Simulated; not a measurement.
**LuH2 (fluorite structure)**

**What was measured.** A cell as deposited of cubic LuH2 (space group Fm-3m), temperature not stated, from the Crystallography Open Database (1963), has a = 5.033 Å and 10.62 Å³/atom.

Computed with an electronic-structure code (plane waves, PAW, 500 eV cutoff): r²SCAN, scalar-relativistic, no spin polarisation, Γ-centred 12×12×12 mesh, 0.05 eV Gaussian smearing; PAW files: the program's generated set soft_2.

```
Lu H
1.0
     0.00000    2.49626    2.49626
     2.49626    0.00000    2.49626
     2.49626    2.49626    0.00000
Lu H
1 2
Direct
  0.00000 0.00000 0.00000
  0.25000 0.25000 0.25000
  0.75000 0.75000 0.75000
```

The start was a prototype's sites filled with these elements; the Crystallography Open Database holds the compound in this structure.

The cell above was scaled in volume, its shape and atoms being fixed by the lattice's symmetry. Energies are counted from the cell above.

The cell is relaxed to zero pressure at this level.

```csv
V (Å³/atom),ΔE (meV/atom),P from the stress (GPa)
9.955,5.37,4.28
10.163,1.30,2.04
10.370,0.00,0.00
10.577,1.23,-1.86
10.785,4.74,-3.54
11.096,13.86,-5.79
```

**Question.** Do the energies and the pressures agree? Compare −ΔE/ΔV between neighbouring points (1 meV/Å³ = 0.1602 GPa) with the mean of their pressures.

**Answer.** 
```
interval (Å³/atom)  −ΔE/ΔV (GPa)  mean P (GPa)
     9.96 to 10.16           3.1           3.2
    10.16 to 10.37           1.0           1.0
    10.37 to 10.58          -0.9          -0.9
    10.58 to 10.78          -2.7          -2.7
    10.78 to 11.10          -4.7          -4.7
```
They differ by 0.03 GPa at most.

**Question.** What do the two routes give for V0, B0 and B0′?

**Answer.** A third-order Birch–Murnaghan fit of the energies: V0 = 10.37 Å³/atom, B0 = 97 GPa, B0′ = 3.8. A polynomial of P in ln V, with B = −dP/d ln V at P = 0: V0 = 10.37 Å³/atom, B0 = 97 GPa, B0′ = 3.8.

B0·V0 = 97.3 GPa × 10.37 Å³ = 6.30 eV/atom sets the scale: near the minimum ΔE ≈ ½ B0 V0 x², with x = V/V0 − 1, and a pressure of 1.0 GPa squeezes the volume by about 1 %. At the ends of the curve: x = −4.0 % predicts 5.0 meV/atom and the run gives 5.4; x = +7.0 % predicts 15.4 meV/atom and the run gives 13.9. The curve is steeper than the parabola on the compressed side and flatter on the expanded side: the bulk modulus rises with pressure.

**Against experiment.** r²SCAN gives 4.993 Å and 10.37 Å³/atom, −2.4 % in volume (−0.8 % in length) from the database's cell. The static lattice lacks zero-point motion and thermal expansion, roughly 1.2 to 3.1 % in volume at 300 K (room temperature assumed) by Grüneisen's rule, γ·3k_BT/(B0·V0) with γ of 1 to 2.5; that covers some of the miss, perhaps all. The database's entry may also be off.

Scalar-relativistic only: spin–orbit splittings of the heavy atoms' levels are missing. The cell is a metal with an odd number of electrons, and spin polarisation wasn't tried.

Cost: 6 of the runs behind this (r2SCAN single point; inputs of 3 atoms) took 1.7 to 8.9 s of wall time each (median 1.9 s), on 4 threads of Arm Neoverse V2. Launch command: `dft run input.yaml --threads 4 --pin off --max-ram 7168MiB --backend cpu --events-out ev --progress --plain --runs-dir out`. The hosts were shared, so the times are rough. The program was a development build.
